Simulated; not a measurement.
Li₃Sb: do energies and stresses tell the same story?

Computed with DFT LDA, scalar-relativistic, plane waves, PAW.

Settings: cutoff 420 eV, Γ-centred mesh 8×8×8 on the computed 4-atom cell, Gaussian smearing of 0.02 eV; no spin polarisation.

Relaxed cell: Fm-3m, a = 6.381 Å, b = 6.381 Å, c = 6.381 Å, α = 90.00°, β = 90.00°, γ = 90.00°, 4 atoms in the primitive cell. Whether it is the stable form of this composition wasn't checked.

Energies at zero smearing and pressures from the stress tensor, at volumes with shape and atoms relaxed:
```tsv
V (Å³/atom)	E − E(first) (meV/atom)	P (GPa)
15.263	0.00	2.58
15.750	-5.68	1.19
16.237	-7.44	0.00
16.724	-5.82	-1.04
17.211	-1.28	-1.93
```

Problem. Check P = −dE/dV between neighbouring volumes, and get the bulk modulus from the pressures alone.

Solution. With 1 eV/Å³ = 160.2 GPa:
```json
{"middle V (Å³/atom)": "15.506", "−ΔE/ΔV (GPa)": "1.867", "mean P (GPa)": "1.884"}
{"middle V (Å³/atom)": "15.993", "−ΔE/ΔV (GPa)": "0.580", "mean P (GPa)": "0.594"}
{"middle V (Å³/atom)": "16.480", "−ΔE/ΔV (GPa)": "-0.533", "mean P (GPa)": "-0.520"}
{"middle V (Å³/atom)": "16.968", "−ΔE/ΔV (GPa)": "-1.493", "mean P (GPa)": "-1.483"}
```

The two differ by 0.02 GPa at most. The mean of two end pressures misses the average over a step by about ΔV² P″/12, up to 0.02 GPa here; with that taken off 0.00 GPa remains. Around V = 16.237 Å³/atom, the two neighbours give B = −V ΔP/ΔV = 16.237 × 2.23 / 0.974 = 37.1 GPa, against B0 = 37.0 GPa from the Birch–Murnaghan fit of the energies.

Cost: 6 runs of about 1.5 core-minutes in all, on Intel Xeon Processor @ 2.50GHz (Skylake/Cascade Lake) (shared hosts).